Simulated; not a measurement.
## Lattice dynamics at Γ of SiO2 (I4/mmm)

Perturbation theory with PBEsol on the PBEsol cell, ground state and force constants on a 4×4×4 mesh. The values are computed, spin-unpolarised, and not measurements.

It is tetragonal, I4/mmm (No. 139); a = 8.972 Å, c = 5.251 Å in the conventional setting, 17.61 Å³ an atom. Si has 4 O at 1.61 Å; O has 2 Si at 1.61 Å.

```yaml
crystal:
  lattice:
    - [-4.48592, 4.48592, 2.62533]
    - [4.48592, -4.48592, 2.62533]
    - [4.48592, 4.48592, -2.62533]
  atoms:
    - { symbol: Si, position: [0.17691, 0.17691, 0.35381] }
    - { symbol: Si, position: [0.82309, 0.17691, 0.00000] }
    - { symbol: Si, position: [0.17691, 0.82309, 0.00000] }
    - { symbol: Si, position: [0.82309, 0.82309, 0.64619] }
    - { symbol: O, position: [0.50000, 0.50000, 0.50000] }
    - { symbol: O, position: [0.00000, 0.50000, 0.00000] }
    - { symbol: O, position: [0.50000, 0.00000, 0.00000] }
    - { symbol: O, position: [0.00000, 0.00000, 0.50000] }
    - { symbol: O, position: [0.00000, 0.20941, 0.20941] }
    - { symbol: O, position: [0.79059, 0.00000, 0.79059] }
    - { symbol: O, position: [0.20941, 0.00000, 0.20941] }
    - { symbol: O, position: [0.00000, 0.79059, 0.79059] }
```

Optical modes without the longitudinal term (negative means imaginary):
```
ω (cm⁻¹)  degeneracy  IR intensity, summed over the level ((D/Å)²/amu)
     -81           1                                              0.00
     -72           1                                              0.00
     -55           1                                              0.00
      86           1                                              0.00
     242           1                                              0.00
     268           2                                              0.02
     271           2                                              0.00
     307           1                                              0.00
     316           2                                              0.68
     322           1                                              0.00
     342           1                                              0.00
     404           2                                             32.96
     410           1                                             17.46
     426           1                                              0.00
     534           1                                              0.00
     669           2                                              2.34
     750           2                                              0.00
     758           1                                              0.00
     758           1                                              0.00
    1093           2                                            130.97
    1094           1                                              0.00
    1114           1                                              0.00
    1116           1                                             69.34
    1209           1                                              0.00
    1218           2                                              0.64
```

3 optical levels at Γ are imaginary (81i, 72i, 55i cm⁻¹, printed negative), so this structure is unstable at this level. Of the real levels 8 are infrared active, the strongest at 1093 cm⁻¹.

The electronic dielectric tensor ε∞ is 2.05 along x and y, 2.06 along z. Born charges, averaged over directions: Si +3.42, O -1.74 to -1.69 e. The program notes that the ground state's band table doesn't vouch for all the bands that the response reads.

For comparison, on the r2SCAN cell the mean ε∞ is 1.97 with r2SCAN (ground state on 6×6×6; least gap 6.08 eV in its run on 6×6×6 and the special points).

Run times: 7 timed runs behind this took 2.7 to 60 s of wall time each (median 8.2 s), on one NVIDIA H100 GPU, with 2 threads of AMD EPYC 7R13 (Zen 3). Among them: PBE band structure (12 atoms), 2.7 s; r2SCAN single point (12 atoms), 3.9 s; PBEsol relaxation (12 atoms), 8 s; PBE relaxation (12 atoms), 8.2 s; r2SCAN relaxation (12 atoms), 12 s; PBEsol phonon run, 28 s. The times give a sense of scale, and aren't a controlled comparison. The hosts were shared, so the times are rough. The program was a development build.
